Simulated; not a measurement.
## Calculated O-17 NMR of the central transition for LiInW2O8

Cell: a computed structure from the Materials Project (it need not be an observed phase), taken as it stands.

```xyz
24
Lattice="4.8598 -5.9063 0.0000 4.8598 5.9063 0.0000 -0.1432 0.0000 5.0950" Properties=species:S:1:pos:R:3 pbc="T T T"
Li    4.7524    4.0406    3.8212
Li    4.8240   -4.0406    1.2737
In    4.7524   -1.9736    3.8212
In    4.8240    1.9736    1.2737
W     7.2405    1.0102    3.8364
W     2.2642    1.0102    3.8061
W     2.3358   -1.0102    1.2586
W     7.3121   -1.0102    1.2889
O     6.2593    0.6378    0.3482
O     3.3887    0.6378    2.1993
O     3.3171   -0.6378    4.7468
O     6.1877   -0.6378    2.8957
O     5.9879    2.1297    3.0881
O     3.5168    2.1297    4.5544
O     3.5884   -2.1297    2.0069
O     6.0595   -2.1297    0.5406
O     1.3978    0.5950    0.2898
O     8.2501    0.5950    2.2577
O     8.1785   -0.5950    4.8052
O     1.3262   -0.5950    2.8373
O     5.9581   -3.6883    3.0868
O     3.5466   -3.6883    4.5557
O     3.6182    3.6883    2.0082
O     6.0297    3.6883    0.5393
```

Atom numbers follow the list; atoms alike are taken as one site, whose name carries the number of the first.

All values are calculated (DFT, PBE, plane waves and PAW, scalar-relativistic, 420 eV cutoff, Γ-centred 3×3×4 k-points, Fermi–Dirac smearing 0.02 eV), not measured.

O-17 has I = 5/2 and Q = -25.58 mb (Pyykkö 2018); at 28.2 T its Larmor frequency is ν₀ = 162.8 MHz. Only the quadrupole interaction is simulated: positions count from each site's isotropic chemical shift, and J coupling is left out, as are shift anisotropy and dipolar coupling, which fast spinning averages.

(1) What does the O-17 spectrum (fast magic-angle spinning) show for each site?

## Answers

(1) 

| site | first shell | C_Q (MHz) | η | P_Q (MHz) | δ_QIS (ppm) | breadth (kHz) |
| --- | --- | --- | --- | --- | --- | --- |
| O9 | 2 W at 2.00–2.17 Å, 1 In at 2.17 Å | 3.41 | 0.89 | 3.84 | -3.34 | 1.21 |
| O13 | 1 W at 1.84 Å, 1 In at 2.16 Å, 1 Li at 2.39 Å | -2.31 | 0.30 | 2.34 | -1.24 | 0.463 |
| O17 | 2 W at 1.92–2.10 Å, 1 Li at 2.15 Å; also 1 Li at 3.22 Å | 1.65 | 0.63 | 1.76 | -0.699 | 0.263 |
| O21 | 1 W at 1.83 Å, 1 Li at 2.17 Å, 1 In at 2.22 Å | -1.99 | 0.48 | 2.06 | -0.962 | 0.364 |

δ_QIS = −(ν_Q²/30ν₀²)[I(I+1) − 3/4](1 + η²/3) × 10⁶ ppm with ν_Q = 3|C_Q|/[2I(2I−1)]; it falls as 1/B₀² in ppm, and the breadth as 1/B₀ in kHz.

At this cell the PBE pressure is -6 GPa, so with PBE the cell would shrink if it were relaxed. The entry's cell may itself be off. The largest force is 1.0 eV/Å, so the atoms aren't at the calculated equilibrium and relaxing them would move these values. Without spin–orbit coupling the gradients at and beside W can be off by some per cent, at some sites by more.

Timing: a run of the calculation behind this (24 atoms in its input) took 47 s of wall time on one thread of Arm Neoverse V2. The command was `dft run input.yaml --threads 1 --pin off --max-ram 2560MiB --backend cpu --events-out ev --progress --plain --runs-dir out`. The host was shared, and the program was a development build.
